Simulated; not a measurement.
Write the native input for the program that does the following.

* Task: band structure
* Functional: PBEsol
* Potentials or basis: all-electron LAPW, scalar-relativistic
* Cutoff: 145 eV (chosen from the basis error)
* Basis error allowed: 0.001 eV/atom
* k mesh: 7 × 7 × 7
* Occupations: fermi-dirac, width 0.05 eV
* Spin: no spin polarisation

The system is TlCl.

```
Tl Cl
1.0
     3.83400    0.00000    0.00000
     0.00000    3.83400    0.00000
     0.00000    0.00000    3.83400
Tl Cl
1 1
Direct
  0.00000 0.00000 0.00000
  0.50000 0.50000 0.50000
```

One way to write it, as run:

input.yaml

```yaml
crystal:
  lattice:
    - [3.834, 0.0, 0.0]
    - [0.0, 3.834, 0.0]
    - [0.0, 0.0, 3.834]
  atoms:
    - { symbol: Tl, position: [0.0, 0.0, 0.0] }
    - { symbol: Cl, position: [0.5, 0.5, 0.5] }
kpoints:
  mp_grid: { grid: [7, 7, 7] }
  band_path:
    path:
      - [0.0, 0.0, 0.0]
      - [0.0, 0.5, 0.0]
      - [0.5, 0.5, 0.0]
      - [0.0, 0.0, 0.0]
      - [0.5, 0.5, 0.5]
      - [0.0, 0.5, 0.0]
    npoints: 6
scf:
  occupations: { method: fermi_dirac, width: 0.05 }
hamiltonian:
  xc: pbesol
  pseudopotentials: { kind: all_electron, lapw: { basis_error: 0.001 } }
output:
  forces: true
  stress: true
  eigenvalues: true
```

Potentials or basis: all-electron LAPW, scalar-relativistic.

Run with:

```bash
$ dft run input.yaml --threads 1 --pin off --max-ram 3072MiB --backend cpu --events-out ev --progress --plain --runs-dir out
```

It gave:

| Property | Result |
| --- | --- |
| Pressure | -1.3 GPa |
| Band gap along the path | 1.93 eV, direct |

Caveat: spin-orbit coupling is left out, which moves the levels of the heavy elements.

Wall time 5.7 s on 1 thread of Arm Neoverse V2, on a shared host, peak memory 0.26 GiB.
